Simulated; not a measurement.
Theory: DFT PBE, scalar-relativistic, plane waves, PAW. All cells share a 420 eV cutoff and Γ-centred k meshes spaced at most about 0.3 Å⁻¹ (about 0.25 or finer for metals, 2π included). No spin polarisation.

Each guess is relaxed in cell and atoms at zero pressure, on a coarse mesh first where it starts far from rest and then on a converged one. The steps can't lower the symmetry of the start, but it can rise. Energies are static (0 K, no zero-point motion).

This guess for Zn3P2 isn't its lowest structure:

```
Zn P
1.0
     6.13545    0.00000    0.00000
    -3.06772    5.31345    0.00000
     0.00000    0.00000    3.20149
Zn P
3 2
Direct
  0.50000 0.50000 0.00000
  0.00000 0.50000 0.00000
  0.50000 0.00000 0.00000
  0.33333 0.66667 0.50000
  0.66667 0.33333 0.50000
```

Task: Where does the relaxation end?

Result: P6/mmm at 20.9 Å³/atom → P6/mmm at 23.7 Å³/atom. Conventional cell: a = 6.334 Å, c = 3.408 Å. Zn is surrounded by 4 P at 2.50 Å; around P lie 6 Zn at 2.50 Å.

```
Zn P
1.0
     6.33449    0.00000    0.00000
    -3.16724    5.48583    0.00000
     0.00000    0.00000    3.40810
Zn P
3 2
Cartesian
  1.5836 2.7429 0.0000
  -1.5836 2.7429 0.0000
  3.1672 0.0000 0.0000
  0.0000 3.6572 1.7041
  3.1672 1.8286 1.7041
```

Task: Compare it with the lowest Zn3P2 structure at this level.

Result: It lies 0.38 eV/atom above the lowest of the 7 forms computed, a structure that the Crystallography Open Database (COD) lists. Space group P4_2/nmc (No. 137), tetragonal, a = 8.112 Å, c = 11.446 Å. Zn on its first site is surrounded by 3 P at 2.38–2.41 Å and 1 P at 2.80 Å; Zn on its second site has 3 P at 2.37–2.40 Å and 1 P at 2.80 Å; Zn on its third site has 2 P at 2.34 Å and 2 P at 2.62 Å; P on a site of symmetry 2mm is surrounded by 4 Zn at 2.34–2.38 Å and 2 Zn at 2.80 Å; 2 more sites not described. That form has 18.8 Å³/atom and a gap of 0.31 eV on its mesh; the guess's end has none. Counting P atoms around Zn (those within 1.25 times the shortest such distance or 1.15 times the sum of covalent radii; a plus sign parts nearer from farther groups; a slash parts the counts of unlike sites), the guess's end has Zn 4 and the lowest form has Zn 2+2/3+1.

Kohn–Sham gaps at this level usually fall short of measured ones. The zero gap of P6/mmm may come from the functional, which often closes small gaps. Some types were kept out of the candidates beforehand, so the set may lack a known form.
